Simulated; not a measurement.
Run this with the program's Python interface and show what comes out.

`zrn.extxyz`
```text
2
Lattice="0.0 2.3 2.3 2.3 0.0 2.3 2.3 2.3 0.0" Properties=species:S:1:pos:R:3 pbc="T T T"
Zr    2.30000000    2.30000000    2.30000000
N     0.00000000    0.00000000    0.00000000
```

`zrn_robust.py`
```python
# -*- coding: utf-8 -*-
'''Stop the SCF of ZrN from a callback once the residual is small.'''

import dft as az

cell = az.Crystal.from_extxyz('zrn.extxyz')

job = cell.calculation().functional('r2scan').kpoints(mesh=(10, 10, 10)).occupations('cold')

token = az.CancelToken()


def watch(event):
    if event['event'] == 'scf_iter':
        row = event['data']
        print(f'iteration {row["iter"]:2d}  Harris-Foulkes {row["harris_foulkes_ev"]:.5f} eV  residual {row["dr2_ev"]:.2e} eV')
        if row['dr2_ev'] < 1e-2:
            token.cancel()


try:
    job.session().plan().execute(on_event=watch, cancel=token)
    print('finished before the stop was seen')
except az.CancelledError:
    print('stopped by the token')
```

```console
$ python zrn_robust.py
DeckWarning: basis.ecutwfc = 500 eV, auto-derived from the records' recommended cutoffs: set by Zr (their level for a meta-GGA)
iteration  1  Harris-Foulkes -4583.64671 eV  residual 4.18e-02 eV
iteration  2  Harris-Foulkes -4583.71657 eV  residual 1.09e-02 eV
iteration  3  Harris-Foulkes -4583.71586 eV  residual 6.16e-04 eV
stopped by the token
```
(Warnings from the package without file and line.)

Caveats:
- Absolute energies stand on the zero of these potentials, so only differences at equal settings mean something. A total without «per atom» is that of the cell as typed.
- The run is spin-unpolarised.
- Of the deposited cell: the entry's cell lengths or inner coordinates differ somewhat from later room-temperature determinations.
- The structure is a deposited one; some such entries were measured under pressure or heat, so a shift against it needn't be the functional's error alone.
- The whole script took 1.6 s on 1 thread of Arm Neoverse V1 (shared host), peak memory 0.36 GiB.
